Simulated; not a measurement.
Runs of the program on PIr2. The structure is cubic, space group Fm-3m (No. 225). The conventional cell has a = 5.535 Å, b = 5.535 Å, c = 5.535 Å, α = 90.00°, β = 90.00°, γ = 90.00°. Around Ir (site symmetry -43m) lie 4 P at 2.40 Å. P (site symmetry m-3m) has 8 Ir at 2.40 Å as nearest neighbours.

```csv
level,pressure (GPa),relaxed volume (Å³/atom)
PBEsol+D3(BJ),0.0,13.80
PBEsol+D4,0.0,(a)
RPBE+D3(BJ),0.0,12.99
RPBE+D4,0.0,13.91
```

Alike in all rows: task relaxation of cell and atoms; potentials or basis built-in PAW; no spin polarisation; cell relaxed; k mesh 8 × 8 × 8; cutoff (eV) 420; smearing fermi-dirac 0.05 eV.

Question: Fill in the values left out.

Answer: (a) 13.90.

Caveats: the plane-wave basis is chosen anew once the cell has moved, so the energies of steps on either side of that aren't comparable; the PAW data sets come from PBE, with cores solved anew for the run's functional, which leaves a small shift of forces and pressure; pairwise dispersion overbinds metals, which lowers pressure and volume (some runs).

Runs at the PBE level aren't shown here.

Wall-clock times with 3 atoms in the input: PBEsol+D3(BJ) cell relaxation, 1.7 s; PBEsol+D4 cell relaxation, 2 s; RPBE+D3(BJ) cell relaxation, 2.1 s; RPBE+D4 cell relaxation, 2.1 s. They ran on 2 threads of AMD EPYC 9R45 (Zen 5). Each time covers all that its run computed. The hosts were shared, and the program was a development build.
